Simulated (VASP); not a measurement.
# TiH (P6_3/mmc) in VASP: notebook

The runs below take TiH through band structure, density of states, core levels, with LDA, PBE+D3(BJ)+U, TB-mBJ, revPBE+D2.

All numbers are computed with VASP 6.6.1; they aren't measurements. Logs are shortened: lines on timing, memory, paths and dates and some standing lists are left out, and cuts for length are marked.

### Step 1. The structure

It takes space group P6_3/mmc (No. 194, hexagonal). The conventional cell has a = 2.878 Å, b = 2.878 Å, c = 5.263 Å, α = 90.00°, β = 90.00°, γ = 120.00°. Ti (site symmetry -3m) has 6 H at 2.12 Å as nearest neighbours. H (site symmetry -6m2) is surrounded by 6 Ti at 2.12 Å.

The cell comes from a database or a generator and needn't be the stable form of this composition.

### Step 2. Band structure, LDA (cell strained at random at fixed volume)

The input, run.py:

```python
from ase import Atoms
from ase.calculators.vasp import Vasp
from ase.dft.bandgap import bandgap

atoms = Atoms(
    ['Ti', 'Ti', 'H', 'H'],
    cell=[[2.887541, -0.081234, 0.046812], [-1.514122, 2.58001, -0.057272], [0.085622, -0.071525, 5.153665]],
    scaled_positions=[[0.0, 0.0, 0.5], [0.0, 0.0, 0.0], [0.3333333333, 0.6666666667, 0.25], [0.6666666667, 0.3333333333, 0.75]],
    pbc=True,
)
calc = Vasp(
    directory='calc',
    xc='lda',
    pp='LDA',
    setups='recommended',
    prec='Accurate',
    encut=520,
    ediff=1e-06,
    ismear=0,
    sigma=0.01,
    lreal=False,
    lasph=True,
    nelm=100,
    algo='Fast',
    isif=2,
    lwave=False,
    lcharg=True,
    lmaxmix=4,
    kpts=[11, 11, 5],
    gamma=True,
    nbands=21,
)
atoms.calc = calc

print('energy (eV):', atoms.get_potential_energy())
print('free energy (eV):', atoms.get_potential_energy(force_consistent=True))
efermi = calc.get_fermi_level()
print('Fermi level (eV):', efermi)
path = atoms.cell.bandpath(npoints=60, eps=1e-4)
print('path:', path.path)
calc.set(kpts=path.kpts, reciprocal=True, icharg=11, isym=0, lcharg=False)
calc.calculate(atoms)
print('gap on the path (eV):', bandgap(calc, efermi=efermi)[0])
print('direct gap on the path (eV):', bandgap(calc, efermi=efermi, direct=True)[0])
```

Potentials or basis: VASP PAW LDA potentials, release 64 (Ti_sv, H).

The run is started by

```bash
$ python run.py
```

The program printed:

```text
energy (eV): -24.99395168
free energy (eV): -24.99405176
Fermi level (eV): 8.4052178
path: XGY,LGZ,NGM,RG
gap on the path (eV): 0.0
direct gap on the path (eV): 0.0
```

OUTCAR:

```text
ENCUT = 520.000000
   EDIFF = 1.00e-06
   PREC = Accurate
   ICHARG = 11
   ISIF = 2
   ISMEAR = 0
   ISYM = 0
   NELM = 100
   LASPH = .TRUE.
   LREAL = .FALSE.

 ion  position               nearest neighbor table
   1  0.000  0.000  0.500-   2 2.58   2 2.58
   2  0.000  0.000  0.000-   1 2.58   1 2.58
   3  0.333  0.667  0.250-
   4  0.667  0.333  0.750-

IMPORTANT INFORMATION: All symmetrisations will be switched off!
NOSYMM: (Re-)initialisation of all symmetry stuff for point group C_1.

----------------------------------------------------------------------------------------

                                     Primitive cell

  volume of cell :      37.7436

  direct lattice vectors                    reciprocal lattice vectors
     2.887541000 -0.081234000  0.046812000     0.352176394  0.206614375 -0.002983499
    -1.514122000  2.580010000 -0.057272000     0.011003307  0.394170249  0.005287674
     0.085622000 -0.071525000  5.153665000    -0.003076626  0.002503633  0.194122532

  length of vectors
     2.889062712  2.992038956  5.154872441     0.408321704  0.394359249  0.194163053

  position of ions in fractional coordinates (direct lattice)
     1.000000000  0.000000000  0.500000000
     0.000000000  0.000000000  0.000000000
     0.333333333  0.666666667  0.250000000
     0.666666667  0.333333333  0.750000000

  ion indices of the primitive-cell ions
   primitive index   ion index
                 1           1
                 2           2
                 3           3
                 4           4

----------------------------------------------------------------------------------------
[... 80 lines left out ...]
   IVDW    =     0    specifies the selected vdW correction
   LEPSILON=     F    determine dielectric tensor
   LRPA    =     F    only Hartree local field effects (RPA)
 non-spin polarized calculation
 RMM-DIIS sequential band-by-band and
 Gauss-broadening in eV      SIGMA  =   0.01
  energy-cutoff  :      520.00
  volume of cell :       37.74
 maximum number of plane-waves:      1030
 NGX is ok and might be reduce to    24

 number of electron      26.0000006 magnetization

 Free energy of the ion-electron system (eV)
  ---------------------------------------------------
  ext. energy  EPLUGINS =         0.00000000
  ---------------------------------------------------
  free energy    TOTEN  =       -26.62054936 eV

  energy without entropy =      -26.62049014  energy(sigma->0) =      -26.62051975

 E-fermi :   8.7200     XC(G=0): -11.9759

 val. band max:        8.7087493351   @ k =  -0.2222   0.2222  -0.2222
 cond. band min:       8.7330337842   @ k =  -0.1111   0.0000   0.0000
 fundamental gap:      0.0242844491
 Fermi energy:         8.7199546483

 k-point     1 :       0.0000   -0.5000    0.0000
  band No.  band energies     occupation
      1     -47.6870      2.00000
      2     -47.5238      2.00000
      3     -24.8203      2.00000
      4     -24.7225      2.00000
      5     -24.5419      2.00000
      6     -24.2394      2.00000
[... 565 lines left out ...]
     20      11.7300      0.00000
     21      15.3310      0.00000

 [... further k-points ...]

------------------------ aborting loop because EDIFF is reached ----------------------------------------

  FORCE on cell =-STRESS in cart. coord.  units (eV):
  Direction    XX          YY          ZZ          XY          YZ          ZX
  --------------------------------------------------------------------------------------
  -------------------------------------------------------------------------------------
  Total      -12.3268092    -12.0231508      2.3672198     -2.5498360      0.4189255     -0.6698794
  in kB     -523.2602452   -510.3702616    100.4860200   -108.2378888     17.7829509    -28.4356862
  external PRESSURE =    -311.0481623 kB  Pullay stress =       0.0000000 kB

 VOLUME and BASIS-vectors are now :
 -----------------------------------------------------------------------------
  energy-cutoff  :      520.00
  volume of cell :       37.74
      direct lattice vectors                 reciprocal lattice vectors
     2.887541000 -0.081234000  0.046812000     0.352176394  0.206614375 -0.002983499
    -1.514122000  2.580010000 -0.057272000     0.011003307  0.394170249  0.005287674
     0.085622000 -0.071525000  5.153665000    -0.003076626  0.002503633  0.194122532

 POSITION                                       TOTAL-FORCE (eV/Angst)
 -----------------------------------------------------------------------------------
      0.04281     -0.03576      2.57683        -0.000046     -0.000064     -0.000156
      0.00000      0.00000      0.00000        -0.000049      0.000039      0.000079
     -0.02550      1.67505      1.26584        -0.112930     -0.059073      0.030170
      1.48454      0.75220      3.87737         0.113025      0.059098     -0.030092
 -----------------------------------------------------------------------------------
    total drift:                               -0.000181     -0.000046     -0.000129

  FREE ENERGIE OF THE ION-ELECTRON SYSTEM (eV)
  ---------------------------------------------------
  free  energy   TOTEN  =       -26.6205493621 eV

  energy  without entropy=      -26.6204901408  energy(sigma->0) =      -26.62051975
```

INCAR:

```text
ENCUT = 520.000000
SIGMA = 0.010000
EDIFF = 1.00e-06
ALGO = Fast
PREC = Accurate
ICHARG = 11
ISIF = 2
ISMEAR = 0
ISYM = 0
LMAXMIX = 4
NBANDS = 21
NELM = 100
LASPH = .TRUE.
LCHARG = .FALSE.
LWAVE = .FALSE.
LREAL = .FALSE.
```

Run time: 7.2 min. Hardware: 1 thread of Intel Xeon Platinum 8488C (Sapphire Rapids), shared host; peak memory 0.16 GiB.

Results:

```
Band gap along the path : none (metal or under the smearing width)
```

Levels at the corners of the path, in eV from the Fermi level:
```
point  band 9  band 10  band 11  band 12  band 13  band 14  band 15  band 16  band 17  band 18
    X   -6.81    -5.03    -3.21    -1.30    -1.23     0.34     1.93     2.90     3.11     3.18
    Γ   -9.40    -5.49    -2.62    -1.68    -0.07     0.65     0.75     1.03     1.24     1.45
    Y   -7.97    -7.96    -1.06    -1.06     0.33     0.33     1.03     1.05     2.03     2.06
    L   -6.01    -5.97    -2.20    -2.17     0.47     0.52     1.47     1.51     2.68     2.69
    Γ   -9.40    -5.49    -2.62    -1.68    -0.07     0.65     0.75     1.03     1.24     1.45
    Z   -6.09    -6.00    -2.24    -2.16     0.38     0.45     1.58     1.61     2.63     2.66
    N   -5.88    -5.85    -2.18    -2.15     0.66     0.69     1.17     1.19     2.83     2.83
    Γ   -9.40    -5.49    -2.62    -1.68    -0.07     0.65     0.75     1.03     1.24     1.45
    M   -6.84    -5.14    -3.23    -1.34    -1.22     0.44     1.96     2.74     3.13     3.22
    R   -6.75    -4.74    -3.18    -1.29    -1.25    -0.02     1.92     2.97     3.21     3.35
    Γ   -9.40    -5.49    -2.62    -1.68    -0.07     0.65     0.75     1.03     1.24     1.45
```

Caveat: the log is that of the step along the path at fixed density, whose energy, stress, charges and moments have no meaning.

### Step 3. Band structure, PBE+D3(BJ)+U (cell strained at random at fixed volume)

The input, INCAR:

```
SYSTEM = TiH
ALGO = Normal
EDIFF = 1E-6
ENCUT = 500
GGA = PE
ISIF = 2
ISMEAR = -1
IVDW = 12
LASPH = .True.
LCHARG = .False.
LDAU = .True.
LDAUJ = 0 0
LDAUL = 2 -1
LDAUPRINT = 1
LDAUTYPE = 2
LDAUU = 3 0
LMAXMIX = 4
LREAL = .False.
LWAVE = .False.
NELM = 100
PREC = Accurate
SIGMA = 0.1
```

The input, KPOINTS:

```
k-points
0
Gamma
  11 11 5
  0 0 0
```

The input, POSCAR:

```
TiH
1.0
    2.8408570000      0.0311290000      0.0081090000
   -1.3934700000      2.4793700000      0.0338930000
    0.0148320000      0.0801450000      5.3270760000
Ti H
2 2
Direct
    0.0000000000      0.0000000000      0.5000000000
    0.0000000000      0.0000000000      0.0000000000
    0.3333333333      0.6666666667      0.2500000000
    0.6666666667      0.3333333333      0.7500000000
```

The input, KPOINTS_OPT:

```
path XGY,LGZ,NGM,RG
10
line-mode
reciprocal
 0.5000000000  0.0000000000  0.0000000000  X
 0.0000000000  0.0000000000  0.0000000000  G

 0.0000000000  0.0000000000  0.0000000000  G
 0.0000000000  0.0000000000  0.5000000000  Y

 0.5000000000  0.0000000000  0.5000000000  L
 0.0000000000  0.0000000000  0.0000000000  G

 0.0000000000  0.0000000000  0.0000000000  G
 0.0000000000 -0.5000000000 -0.5000000000  Z

 0.5000000000 -0.5000000000 -0.5000000000  N
 0.0000000000  0.0000000000  0.0000000000  G

 0.0000000000  0.0000000000  0.0000000000  G
 0.0000000000 -0.5000000000  0.0000000000  M

 0.5000000000 -0.5000000000  0.0000000000  R
 0.0000000000  0.0000000000  0.0000000000  G
```

Potentials or basis: VASP PAW PBE potentials, release 54 (Ti, H).

The run is started by

```bash
$ cat potpaw_PBE.54/Ti/POTCAR potpaw_PBE.54/H/POTCAR > POTCAR
$ mpirun -np 1 vasp_std > vasp.out
```

OUTCAR:

```text
SYSTEM = TiH
   EDIFF = 1E-6
   ENCUT = 500
   GGA = PE
   ISIF = 2
   ISMEAR = -1
   IVDW = 12
   LASPH = .True.
   LREAL = .False.
   NELM = 100
   PREC = Accurate
 IVDW          = 12

 ion  position               nearest neighbor table
   1  0.000  0.000  0.500-   2 2.66   2 2.66
   2  0.000  0.000  0.000-   1 2.66   1 2.66
   3  0.333  0.667  0.250-
   4  0.667  0.333  0.750-

  LATTYP: Found a triclinic cell.
 ALAT       =     2.8981543307
 B/A-ratio  =     0.9802925562
 C/A-ratio  =     1.8383077255
 COS(alpha) =     0.0058024913
 COS(beta)  =     0.0289122481
 COS(gamma) =     0.5089174824

  Lattice vectors:

 A1 = (  -1.4473870000,  -2.5104990000,  -0.0420020000)
 A2 = (  -2.8408570000,  -0.0311290000,  -0.0081090000)
 A3 = (  -0.0148320000,  -0.0801450000,  -5.3270760000)

Analysis of symmetry for initial positions (statically):
=====================================================================
 Subroutine PRICEL returns:
 Original cell was already a primitive cell.

 Routine SETGRP: Setting up the symmetry group for a
 triclinic supercell.

 Subroutine GETGRP returns: Found  2 space group operations
 (whereof  2 operations were pure point group operations)
 out of a pool of  2 trial point group operations.

The static configuration has the point symmetry S_2 .

Analysis of symmetry for dynamics (positions and initial velocities):
=====================================================================
 Subroutine PRICEL returns:
 Original cell was already a primitive cell.

[... 216 lines left out ...]
  o =  0.2715  v =  0.0000  0.0000  0.0000  0.0000  0.0000  0.6651  0.1514  0.0022  0.1467  0.7164      0.0000  0.0000  0.0000  0.0000  0.0000  0.0000  0.0000  0.0000  0.0000  0.0000
  o =  0.2715  v =  0.6651  0.1514  0.0022  0.1467  0.7164  0.0000  0.0000  0.0000  0.0000  0.0000      0.0000  0.0000  0.0000  0.0000  0.0000  0.0000  0.0000  0.0000  0.0000  0.0000
  o =  0.5378  v =  0.0000  0.0000  0.0000  0.0000  0.0000 -0.0103  0.0011 -0.9999 -0.0018  0.0127      0.0000  0.0000  0.0000  0.0000  0.0000  0.0000  0.0000  0.0000  0.0000  0.0000
  o =  0.5378  v = -0.0103  0.0011 -0.9999 -0.0018  0.0127  0.0000  0.0000  0.0000  0.0000  0.0000      0.0000  0.0000  0.0000  0.0000  0.0000  0.0000  0.0000  0.0000  0.0000  0.0000

 number of electron       9.9999998 magnetization

 Free energy of the ion-electron system (eV)
  ---------------------------------------------------
  ext. energy  EPLUGINS =         0.00000000
  ---------------------------------------------------
  free energy    TOTEN  =       -17.65194308 eV

  energy without entropy =      -17.60188184  energy(sigma->0) =      -17.62691246

 E-fermi :   4.0651     XC(G=0): -11.2845

 val. band max:        4.0639086403   @ k =  -0.1818   0.0909   0.0000
 cond. band min:       4.0680678371   @ k =  -0.0000   0.1818   0.4000
 fundamental gap:      0.0041591968
 Fermi energy:         4.0651272812

 k-point     1 :       0.0000    0.0000    0.0000
  band No.  band energies     occupation
      1      -5.6682      2.00000
      2      -2.0614      2.00000
      3       0.8209      2.00000
      4       1.9625      2.00000
      5       4.5434      0.01661
      6       4.9066      0.00044
      7       5.1721      0.00003
      8       5.5031      0.00000
      9       6.2888      0.00000
[... 265 lines left out ...]
 k-point    24 :      -0.4545    0.1818    0.0000
  band No.  band energies     occupation
      1      -2.4680      2.00000
      2      -1.8934      2.00000
      3       2.2909      2.00000
      4       2.6849      2.00000
      5       3.6843      1.95659
      6       4.0510      1.07063
      7       4.6741      0.00452
      8       6.6578      0.00000
      9       7.1571      0.00000

 [... further k-points ...]

------------------------ aborting loop because EDIFF is reached ----------------------------------------

 Edisp (eV)   -1.47873

 E8    (eV) :    -0.6413

  FORCE on cell =-STRESS in cart. coord.  units (eV):
  Direction    XX          YY          ZZ          XY          YZ          ZX
  --------------------------------------------------------------------------------------
  -------------------------------------------------------------------------------------
  Total       1.31200     0.71235    -0.07550    -0.47567     0.02012     0.01292
  in kB      55.69321    30.23872    -3.20501   -20.19171     0.85387     0.54863
  external pressure =       27.58 kB  Pullay stress =        0.00 kB

 VOLUME and BASIS-vectors are now :
 -----------------------------------------------------------------------------
  energy-cutoff  :      500.00
  volume of cell :       37.74
      direct lattice vectors                 reciprocal lattice vectors
     2.840857000  0.031129000  0.008109000     0.349862478  0.196685519 -0.003933212
    -1.393470000  2.479370000  0.033893000    -0.004376280  0.400950977 -0.006020058
     0.014832000  0.080145000  5.327076000    -0.000504725 -0.002850411  0.187764532

 POSITION                                       TOTAL-FORCE (eV/Angst)
 -----------------------------------------------------------------------------------
      0.00742      0.04007      2.66354        -0.000000      0.000000      0.000000
      0.00000      0.00000      0.00000        -0.000000      0.000000      0.000000
      0.02168      1.68333      1.35707         0.021023     -0.007848      0.005388
      1.44054      0.90732      4.01201        -0.021023      0.007848     -0.005388
 -----------------------------------------------------------------------------------
    total drift:                               -0.000000      0.000000      0.000000

  FREE ENERGIE OF THE ION-ELECTRON SYSTEM (eV)
  ---------------------------------------------------
  free  energy   TOTEN  =       -19.1306705612 eV

  energy  without entropy=      -19.0806093237  energy(sigma->0) =      -19.10563994
```

OSZICAR:

```text
N       E                     dE             d eps       ncg     rms          rms(c)
DAV:   1     0.297784026190E+02    0.29778E+02   -0.39560E+03  5454   0.960E+02
DAV:   2    -0.166962303626E+02   -0.46475E+02   -0.45319E+02  5569   0.163E+02
DAV:   3    -0.199591899921E+02   -0.32630E+01   -0.31337E+01  8705   0.489E+01
DAV:   4    -0.200081190636E+02   -0.48929E-01   -0.48363E-01  7894   0.503E+00
DAV:   5    -0.200083881067E+02   -0.26904E-03   -0.26832E-03  8599   0.262E-01    0.182E+01
DAV:   6    -0.175066523525E+02    0.25017E+01   -0.88017E+00  6225   0.287E+01    0.541E+00
DAV:   7    -0.175436923007E+02   -0.37040E-01   -0.10820E+00  8058   0.889E+00    0.144E+00
DAV:   8    -0.176493023267E+02   -0.10561E+00   -0.27832E-01  9483   0.417E+00    0.111E+00
DAV:   9    -0.176499880303E+02   -0.68570E-03   -0.16665E-01  9221   0.295E+00    0.481E-01
DAV:  10    -0.176523352638E+02   -0.23472E-02   -0.93324E-03  8834   0.798E-01    0.166E-01
DAV:  11    -0.176519274855E+02    0.40778E-03   -0.12379E-03  7017   0.289E-01    0.269E-02
DAV:  12    -0.176519412601E+02   -0.13775E-04   -0.47667E-05  9431   0.572E-02    0.934E-03
DAV:  13    -0.176519425079E+02   -0.12478E-05   -0.93339E-06  6398   0.277E-02    0.168E-03
DAV:  14    -0.176519430807E+02   -0.57283E-06   -0.24437E-07  3682   0.419E-03
   1 F= -.19130671E+02 E0= -.19105640E+02  d E =-.500612E-01
       N       E                     dE             ncg
DAV:   1     0.669440141590E+04   -0.10415E+05     1260
DAV:   2     0.387912065694E+04   -0.28153E+04     1292
DAV:   3     0.371225908168E+04   -0.16686E+03     2201
DAV:   4     0.370981749575E+04   -0.24416E+01     1755
DAV:   5     0.370980443466E+04   -0.13061E-01     1987
DAV:   6     0.370980438002E+04   -0.54642E-04     1659
DAV:   7     0.370980437959E+04   -0.42633E-06     1926
```

stdout:

```text
POSCAR found type information on POSCAR TiH
 POSCAR found :  2 types and       4 ions
 scaLAPACK will be used
 LDA part: xc-table for (Slater+PW92), standard interpolation
 POSCAR, INCAR and KPOINTS ok, starting setup
 FFT: planning ... GRIDC
 FFT: planning ... GRID_SOFT
 FFT: planning ... GRID
 WAVECAR not read
 entering main loop
 Start KPOINTS_OPT (optional k-point list driver)
k-point batch [1-70\70]
```

Run time: 85 s. Hardware: 1 thread of Intel Xeon Platinum 8488C (Sapphire Rapids), shared host; peak memory 0.3 GiB.

What came out:

```yaml
Free_energy: -19.1307 eV
Pressure: 2.8 GPa
Largest_force: 0.023 eV/Å
Band_gap_along_the_path: none (metal or under the smearing width)
Dispersion_energy_per_atom: -0.370 eV
```

Forces on the atoms (eV/Å):
```
Ti   0.000  0.000  0.000
Ti   0.000  0.000  0.000
H    0.021 -0.008  0.005
H   -0.021  0.008 -0.005
```

Stress tensor (GPa, compression positive):
```
 5.57 -2.02  0.05
-2.02  3.02  0.09
 0.05  0.09 -0.32
```

Levels at the corners of the path, in eV from the Fermi level:
```
point  band 2  band 3  band 4  band 5  band 6  band 7  band 8  band 9
    X   -5.27   -2.99   -1.47   -1.31    1.40    2.31    2.41    3.61
    Γ   -6.13   -3.24   -2.10    0.48    0.84    1.11    1.44    2.23
    Γ   -6.13   -3.24   -2.10    0.48    0.84    1.11    1.44    2.26
    Y   -8.41   -1.77   -1.77    0.78    0.78    1.13    1.13    3.05
    L   -5.91   -2.16   -2.12    0.07    0.09    2.37    2.39    2.78
    Γ   -6.13   -3.24   -2.10    0.48    0.84    1.11    1.44    2.23
    Γ   -6.13   -3.24   -2.10    0.48    0.84    1.11    1.44    2.23
    Z   -5.90   -2.18   -2.11    0.05    0.08    2.38    2.40    2.78
    N   -5.84   -2.12   -2.10    0.18    0.19    2.21    2.22    2.85
    Γ   -6.13   -3.24   -2.10    0.48    0.84    1.11    1.44    2.30
    Γ   -6.13   -3.24   -2.10    0.48    0.84    1.11    1.44    2.24
    M   -5.28   -2.99   -1.48   -1.31    1.40    2.32    2.37    3.64
    R   -5.10   -2.96   -1.42   -1.31    1.21    2.29    2.59    3.65
    Γ   -6.13   -3.24   -2.10    0.48    0.84    1.11    1.44    2.23
```

Eigenvalues of the final occupation matrices:
```csv
site,spin,trace,eigenvalues
site 1 d,1,1.30,0.11 0.12 0.26 0.27 0.54
site 1 d,2,1.30,0.11 0.12 0.26 0.27 0.54
site 2 d,1,1.30,0.11 0.12 0.27 0.27 0.54
site 2 d,2,1.30,0.11 0.12 0.27 0.27 0.54
```

Caveat: U without spin polarisation on a metal has little footing; pairwise dispersion overbinds metals, which lowers pressure and volume; the U is typed as a test and isn't derived for this compound.

[end of part 1 of 2]
